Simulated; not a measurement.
**91Zr NMR of the central transition in ZrO2**

Cell: a measured structure from the Crystallography Open Database (COD), atoms as given.

Space group P2_1/c (No. 14); a = 5.1054, b = 5.2083, c = 5.2539 Å, β = 98.87°.

```csv
site,Wyckoff,site symmetry,x,y,z
Zr,4e,1,0.2774,0.0386,0.2106
O5,4e,1,0.0764,0.3453,0.3318
O9,4e,1,0.4469,0.7587,0.4852
```

One atom of each set is listed.

Method: Kohn–Sham DFT, PBE, plane waves and PAW (field gradients read without the response of the frozen cores, which leaves them typically 4 to 6 % off), scalar-relativistic, 420 eV cutoff, Γ-centred 5×5×5 k-points, Fermi–Dirac smearing 0.02 eV.

91Zr has I = 5/2 and Q = -176.0 mb (Pyykkö 2018); at 14.1 T its Larmor frequency is ν₀ = 56.0 MHz. Only the quadrupole interaction is simulated: positions count from each site's isotropic chemical shift, and shift anisotropy, dipolar and J coupling are left out.

**Question.** Simulate the second-order pattern (static powder, Gaussian broadening 30 kHz) of site Zr (7 O at 2.05–2.23 Å).

**Answer.** The calculation gives C_Q = -27.0 MHz and η = 0.31, so ν_Q = 4.06 MHz and the centre of gravity lies at -1443 ppm (-80.9 kHz).

(offset (kHz), height): (-372.0, 1), (-346.8, 20), (-321.5, 48), (-296.3, 55), (-271.1, 59), (-245.9, 65), (-220.6, 75), (-195.4, 94), (-170.2, 100), (-144.9, 81), (-119.7, 71), (-94.5, 66), (-69.3, 63), (-44.0, 62), (-18.8, 61), (6.4, 56), (31.7, 52), (56.9, 57), (82.1, 70), (107.3, 96), (132.6, 80), (157.8, 51), (183.0, 20), (208.3, 1)

At this cell the PBE pressure is 8 GPa, so with PBE the cell would grow if it were relaxed. Without spin–orbit coupling (the program notes it for Zr) the gradients can shift by some per cent, and by up to a factor of two, as the program warns.

Hardware: 1 thread of AMD EPYC 9R14 (Zen 4) (x86_64; 16 cores open to the job, memory cap 3.0 GiB, no GPU), a shared host with a load of 0.2 a core. Wall time 12 s, CPU time 12 s, peak memory 0.57 GiB.
